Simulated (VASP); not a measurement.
Here is a VASP 6.6.1 calculation.

File INCAR:

```
SYSTEM = NiH
ALGO     = Normal         ! electronic algorithm
EDIFF    = 1E-7           ! SCF threshold, eV
ENCUT    = 520            ! plane-wave cutoff, eV
GGA      = PE             ! functional
ISIF     = 2              ! what is computed and relaxed
ISMEAR   = -1             ! smearing method
ISPIN    = 2              ! spin polarisation
LASPH    = .True.         ! aspherical terms in the spheres
LCHARG   = .False.        ! write CHGCAR
LMAXMIX  = 4              ! l up to which the mixer works
LORBIT   = 11             ! projections on sites
LREAL    = .False.        ! projectors in reciprocal space
LWAVE    = .False.        ! write WAVECAR
MAGMOM   = 1 0            ! initial moments
NBANDS   = 16             ! bands
NELM     = 120            ! most SCF steps
PREC     = Accurate       ! precision mode
SIGMA    = 0.05           ! smearing width, eV
```

KPOINTS

```
k-points
0
Gamma
  12 12 12
  0 0 0
```

Contents of POSCAR:

```
NiH
1.0
    0.0000000000      1.8386712457      1.8386712457
    1.8386712457      0.0000000000      1.8386712457
    1.8386712457      1.8386712457      0.0000000000
Ni H
1 1
Direct
    0.0000000000      0.0000000000      0.0000000000
    0.5000000000      0.5000000000      0.5000000000
```

Potentials or basis: VASP PAW PBE potentials, release 64 (Ni, H).

Command:

```sh
$ cat potpaw_PBE.64/Ni/POTCAR potpaw_PBE.64/H/POTCAR > POTCAR
$ mpirun -np 1 vasp_std > vasp.out
```

Question: Predict the net moment.

Answer: 0.00 μB per cell.

Question: What does it give for the band gap on the k mesh?

Answer: None (metal or under the smearing width).

Run time: the PBE single point behind this (2 atoms in its input) took 35 s (wall time) on one MPI rank of Intel Xeon Platinum 8488C (Sapphire Rapids). The host was shared with other jobs.
